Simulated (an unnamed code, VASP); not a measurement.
**ZrO2: VASP beside the unnamed code**

```xyz
6
Lattice="-2.0076 2.0076 5.3459 2.0076 -2.0076 5.3459 2.0076 2.0076 -5.3459" Properties=species:S:1:pos:R:3 pbc="T T T"
Zr   -0.0369    1.9827    2.6839
Zr   -0.0531   -0.0072    0.0152
O     0.0450    2.0362    0.5300
O     0.0175    2.0210    4.8081
O     0.0263    0.0190    2.1475
O     0.0229   -0.0485    8.4978
```

Change from the starting cell: atoms moved at random, drawn with an rms of 0.05 Å.

Alike in both runs: task single point; functional PBE; k mesh 9 × 9 × 9; occupations fermi-dirac, width 0.05 eV; no spin polarisation.

```csv
,VASP,unnamed code
version,VASP 6.6.1,unnamed code
potentials or method,"VASP PAW PBE potentials, release 64 (Zr_sv, O)",unnamed-code PAW
plane-wave cutoff (eV),520,420
valence electrons in the cell,48,48
```

The unnamed code gave:

| Property | Result |
| --- | --- |
| gap on the k mesh at the Fermi level (eV) | 4.00 |
| least direct gap on the mesh (eV) | 4.21 |
| pressure (GPa) | 3.2 |
| largest component of the traceless stress (GPa) | 0.62 |
| rms of the force components (eV/Å) | 0.394 |

Estimate VASP's values.

gap on the k mesh at the Fermi level (eV): 3.99; least direct gap on the mesh (eV): 4.20; pressure (GPa): 3.5; largest component of the traceless stress (GPa): 0.63; rms of the force components (eV/Å): 0.406.

Atom by atom the forces differ by 0.013 eV/Å (rms over components).

Caveats: an odd mesh through Γ misses points on the zone boundary, where band edges often lie (VASP); odd divisions of the mesh miss points on the zone boundary, where band edges often lie, so the gap on the mesh can be too wide (unnamed code); the pressure holds a Pulay correction of +0.6 GPa for the finite cutoff (unnamed code).

How long it took:

- unnamed code: 38 s of wall time on 2 threads of an Intel Xeon at 2.7 GHz, started by `dft run input.yaml --threads 2 --pin off --max-ram 5120MiB --backend cpu --events-out ev --progress --plain --runs-dir out`.

Each run was timed once on a host shared with other jobs, which can slow it. A time includes anything else that the run computed. The unnamed code was a development build.
